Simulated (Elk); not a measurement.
Density of states of V

```
V
1.0
    -1.49120    1.49120    1.49120
     1.49120   -1.49120    1.49120
     1.49120    1.49120   -1.49120
V
1
Direct
  0.00000 0.00000 0.00000
```

The conventional cell has a = 2.982 Å, b = 2.982 Å, c = 2.982 Å, α = 90.00°, β = 90.00°, γ = 90.00°. V (atom 1) is surrounded by 8 V at 2.58 Å.

Structure from Materials Project entry mp-146 (possibly hypothetical), not relaxed further.

Spin polarisation is left out, and whether a magnetic state lies lower isn't shown here.

Theory: DFT, PBE, all-electron APW+lo, Dirac cores, scalar-relativistic bands (Elk 11.2.3 with local patches).

The runs use a Γ-centred 13×13×13 k mesh, Fermi–Dirac smearing of 0.0544 eV, R·Kmax = 8 on the mean sphere radius, lmax = 10, no spin polarisation; no run of a second program bears this one out, and levels, gaps and moments can depend on Elk's basis and start.

Task: Which of the resolved shells contributes most within 0.3 eV of the Fermi level?

Result: V d, with 70 % of all states there; V p follows with 6 %.

Task: Where is the centre of the filled V d states between -15 eV and the top of the filled states?

Result: -1.30 eV from the Fermi level.

Task: Tabulate the density of states.

Result: States per eV and cell, averaged over 0.4 eV, from -5.9 to 3.9 eV, with energies (bin centres) from the Fermi level; empty bins are left out. The partial columns, the largest 4 alone, are parts inside the muffin-tin spheres by angular momentum, or the part between the spheres (interstitial), summed over atoms of an element.
| E (eV) | total | V d | interstitial | V p | V s |
| --- | --- | --- | --- | --- | --- |
| -5.8 | 0.06 | 0.00 | 0.04 | 0.00 | 0.02 |
| -5.4 | 0.09 | 0.00 | 0.05 | 0.00 | 0.03 |
| -5.0 | 0.11 | 0.00 | 0.06 | 0.01 | 0.04 |
| -4.7 | 0.14 | 0.01 | 0.08 | 0.01 | 0.04 |
| -4.3 | 0.17 | 0.01 | 0.10 | 0.01 | 0.05 |
| -3.9 | 0.22 | 0.03 | 0.12 | 0.02 | 0.06 |
| -3.5 | 0.35 | 0.08 | 0.18 | 0.03 | 0.07 |
| -3.1 | 0.71 | 0.27 | 0.30 | 0.04 | 0.10 |
| -2.7 | 1.09 | 0.51 | 0.42 | 0.05 | 0.10 |
| -2.3 | 1.39 | 0.74 | 0.50 | 0.07 | 0.08 |
| -2.0 | 1.01 | 0.59 | 0.33 | 0.05 | 0.04 |
| -1.6 | 0.73 | 0.47 | 0.21 | 0.04 | 0.01 |
| -1.2 | 1.74 | 1.23 | 0.42 | 0.07 | 0.00 |
| -0.8 | 1.95 | 1.38 | 0.47 | 0.09 | 0.01 |
| -0.4 | 1.89 | 1.28 | 0.47 | 0.12 | 0.01 |
| 0.0 | 1.96 | 1.36 | 0.45 | 0.12 | 0.01 |
| 0.4 | 1.02 | 0.71 | 0.23 | 0.07 | 0.01 |
| 0.7 | 0.48 | 0.31 | 0.11 | 0.04 | 0.00 |
| 1.1 | 0.51 | 0.40 | 0.08 | 0.02 | 0.00 |
| 1.5 | 0.91 | 0.78 | 0.11 | 0.02 | 0.00 |
| 1.9 | 1.66 | 1.47 | 0.16 | 0.02 | 0.01 |
| 2.3 | 2.23 | 2.02 | 0.18 | 0.02 | 0.01 |
| 2.7 | 2.63 | 2.44 | 0.16 | 0.02 | 0.01 |
| 3.1 | 2.30 | 2.12 | 0.14 | 0.02 | 0.01 |
| 3.4 | 1.34 | 1.21 | 0.09 | 0.03 | 0.01 |
| 3.8 | 0.83 | 0.73 | 0.06 | 0.02 | 0.01 |

Cost: the Elk run behind this took 15 s of wall time on one thread (processor not recorded).
